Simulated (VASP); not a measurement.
A run of VASP 6.6.1 is set up as follows.

The input INCAR:

```
SYSTEM = Ce2O3
ALGO     = Normal         ! electronic algorithm
EDIFF    = 1E-7           ! SCF threshold, eV
ENCUT    = 520            ! plane-wave cutoff, eV
GGA      = PE             ! functional
ISIF     = 2              ! what is computed and relaxed
ISMEAR   = -1             ! smearing method
ISPIN    = 2              ! spin polarisation
LASPH    = .TRUE.         ! aspherical terms in the spheres
LCHARG   = .FALSE.        ! write CHGCAR
LMAXMIX  = 6              ! l up to which the mixer works
LORBIT   = 11             ! projections on sites
LREAL    = .FALSE.        ! projectors in reciprocal space
LWAVE    = .FALSE.        ! write WAVECAR
MAGMOM   = 1 1 0 0 0      ! initial moments
NBANDS   = 33             ! bands
NELM     = 150            ! most SCF steps
PREC     = Accurate       ! precision mode
SIGMA    = 0.05           ! smearing width, eV
```

Contents of KPOINTS:

```
k-points
0
G
  8 8 5
  0 0 0
```

Contents of POSCAR:

```
Ce2O3
1.0
    3.8709839494      0.0000000000      0.0000000000
   -1.9354919747      3.3523704378      0.0000000000
    0.0000000000      0.0000000000      5.8957727300
Ce O
2 3
Direct
    0.3306730000      0.6695990000      0.2323840000
    0.6680670000      0.3470270000      0.7631320000
   -0.0180450000     -0.0039700000     -0.0055750000
    0.3335520000      0.6765760000      0.6511880000
    0.6801590000      0.3459630000      0.3455390000
```

Potentials or basis: VASP PAW PBE potentials, release 64 (Ce, O).

Run with:

```bash
$ cat potpaw_PBE.64/Ce/POTCAR potpaw_PBE.64/O/POTCAR > POTCAR
$ mpirun -np 1 vasp_std > vasp.out
```

Question: Predict the band gap on the k mesh.

Answer: None (metal or under the smearing width).

Question: Predict the site moments.

Answer: Ce +0.93, +0.91; O -0.04, -0.02 μB.

Question: What does it give for the net moment?

Answer: 2.00 μB per cell.

Question: What does it give for the pressure?

Answer: 0.0 GPa.

Forces on the atoms (eV/Å):
```
Ce   0.157  0.158  0.622
Ce   0.047 -0.094 -0.636
O    0.198  0.165  0.103
O   -0.021 -0.025 -0.202
O   -0.381 -0.203  0.112
```

Caveat: the magnetic or orbital state may not be the lowest; spin-orbit coupling is left out, which moves the levels of the heavy elements; without U or exact exchange the f levels are misplaced, which can close gaps and shift moments and volumes. The state reached can hang on the start; a lower one may exist.

Run time: the PBE single point behind this (5 atoms in its input) needed 12 min on one MPI rank of Intel Xeon 6975P-C (Granite Rapids). The host was shared with other jobs, which can slow a run.
